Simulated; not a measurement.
The system is NbCo2.

```xyz
6
Lattice="0.0000 3.3870 3.3870 3.3870 0.0000 3.3870 3.3870 3.3870 0.0000" Properties=species:S:1:pos:R:3 pbc="T T T"
Nb    5.0805    5.0805    5.0805
Nb    3.3870    3.3870    3.3870
Co    2.5402    0.8468    2.5402
Co    2.5402    2.5402    0.8468
Co    0.8468    2.5402    2.5402
Co    0.8468    0.8468    0.8468
```

| Property | Result |
| --- | --- |
| Program | unnamed code |
| Task | relaxation of cell and atoms |
| Functional | PBE |
| Potentials or basis | built-in PAW |
| Cutoff | 420 eV (not typed: the program's choice for these potentials) |
| k mesh | 7 × 7 × 7 |
| Occupations | fermi-dirac, width 0.05 eV |
| Spin | collinear spin, ferromagnetic start |
| Starting moments | [0.0, 0.0, 2.0, 2.0, 2.0, 2.0] μB |

At the start: volume 12.95 Å³/atom.

How do energy, volume and symmetry change on relaxing?

It ends after 3 steps and the volume is 12.70 Å³/atom (-2.0 %); space group Fd-3m (No. 227, to 0.05 Å); moment 0.61 μB per cell.

Step by step:
```tsv
step	energy change (eV)	largest force (eV/Å)	volume (Å³)
1	0.0000	0.0000	77.71
2	-0.0219	0.0000	76.18
3	-0.0210	0.0000	76.18
```

Final structure:
```
CELL_PARAMETERS angstrom
0.00000 3.36461 3.36461
3.36461 0.00000 3.36461
3.36461 3.36461 0.00000
ATOMIC_POSITIONS crystal
Nb 0.75000 0.75000 0.75000
Nb 0.50000 0.50000 0.50000
Co 0.12500 0.62500 0.12500
Co 0.12500 0.12500 0.62500
Co 0.62500 0.12500 0.12500
Co 0.12500 0.12500 0.12500
```

Caveat: the plane-wave basis is chosen anew once the cell has moved, so the energies of steps on either side of that aren't comparable; the starting moments weren't kept.

Timing: the PBE cell relaxation behind this (6 atoms in its input) took 29 s of wall time on 2 threads of Arm Neoverse V2, with a peak memory of 0.49 GiB. The command was `dft run input.yaml --threads 2 --pin off --max-ram 5632MiB --backend cpu --events-out ev --progress --plain --runs-dir out`. The host was shared, so the time is rough. The program was a development build.
